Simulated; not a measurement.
The system is CuO.

```
CELL_PARAMETERS angstrom
2.30558 -1.72961 0.07281
2.31576 1.74354 0.04815
-0.70809 -0.03897 5.12907
ATOMIC_POSITIONS crystal
Cu 0.01425 0.47965 0.06043
Cu 0.47088 0.15407 0.47412
O 0.56927 0.29603 0.26394
O 0.44560 0.57025 0.70150
```

The cell isn't the ideal one: all atoms moved at random, sigma 0.25 Å a component, cell strained at random, sigma 0.03.

Base run:

```yaml
Program: an electronic-structure code
Functional: PBE
Potentials_or_basis: built-in PAW
Cutoff: "420 eV (not typed: the program's choice for these potentials)"
k_mesh: 10 × 10 × 5
Occupations: fermi-dirac, width 0.05 eV
Spin: no spin polarisation
Hubbard_terms: Cu d U = 8 eV
```

Its results: band gap on the k mesh none (metal or under the smearing width); pressure 101.7 GPa; largest force 43.078 eV/Å.

Question: The run is repeated on the same cell with these changes: hubbard terms from Cu d U = 8 eV to Cu d U = 1 eV. What comes out?

Answer: Band gap on the k mesh none (metal or under the smearing width); pressure 97.6 GPa; largest force 42.162 eV/Å.

Caveats: the cell as given lies far from equilibrium; the run has no spin polarisation; U without spin polarisation on a metal has little footing; forces of over 1 eV/Å show positions far from the minimum, so gaps and moduli don't describe the material at rest.

Timing: of two timed runs behind this (PBE+U band structure; inputs of 4 atoms), the shorter took 38 s of wall time and the longer 40 s, on 2 threads of Intel Xeon Platinum 8259CL (Skylake/Cascade Lake). Launch command: `dft run input.yaml --threads 2 --pin off --max-ram 5632MiB --backend cpu --events-out ev --progress --plain --runs-dir out`. The hosts were shared, so the times are rough. The program was a development build.
